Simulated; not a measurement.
Input and command of a plane-wave DFT calculation:

```yaml
crystal:
  lattice:
    - [3.9763283421, 0.0, 0.0]
    - [-1.988164171, 3.443601358, 0.0]
    - [0.0, 0.0, 27.6098093269]
  atoms:
    - { symbol: Ga, position: [0.3333333333, 0.6666666667, 0.3078615973] }
    - { symbol: As, position: [0.6666666667, 0.3333333333, 0.33924539] }
    - { symbol: Ga, position: [0.6666666667, 0.3333333333, 0.4291889161] }
    - { symbol: P, position: [0.0, 0.0, 0.4567848903] }
    - { symbol: Ga, position: [0.0, 0.0, 0.5432151097] }
    - { symbol: As, position: [0.3333333333, 0.6666666667, 0.5745989024] }
    - { symbol: Ga, position: [0.3333333333, 0.6666666667, 0.6645424285] }
    - { symbol: P, position: [0.6666666667, 0.3333333333, 0.6921384027] }
basis:
  ecutwfc: 420
kpoints:
  mp_grid: { grid: [9, 9, 1] }
hamiltonian:
  xc: pbe
scf:
  occupations: { method: gaussian, width: 0.05 }
output:
  forces: true
  eigenvalues: true
  write_density: true
  write_potential: true
  elf: true
  volumetric_format: npy
relax:
  adjacent_minimum: "off"
  f_tol: 0.03
  max_steps: 70
  constraints: [{ sites: [0, 1, 2, 3] }]
efield:
  axis: 3
  dipole_correction: true
  ramp_width: 0.04
```

```bash
dft run input.yaml --threads 2 --pin off --max-ram 5120MiB --backend cpu --events-out ev --progress --plain --runs-dir out
```

Processor: Intel(R) Xeon(R) Processor @ 2.50GHz (Skylake/Cascade Lake), 2 threads, on a host shared with other jobs.

Task: Estimate time, memory and problem size.

Result: About 2.8 min on 2 threads of Intel(R) Xeon(R) Processor @ 2.50GHz (Skylake/Cascade Lake), on a shared host, peak memory 0.76 GiB. It solves 56 bands at 12 k points (the mesh reduced by the symmetry that the task leaves, which can be less than the crystal's) with about 7437 plane waves, in 43 SCF iterations over 5 ionic steps.
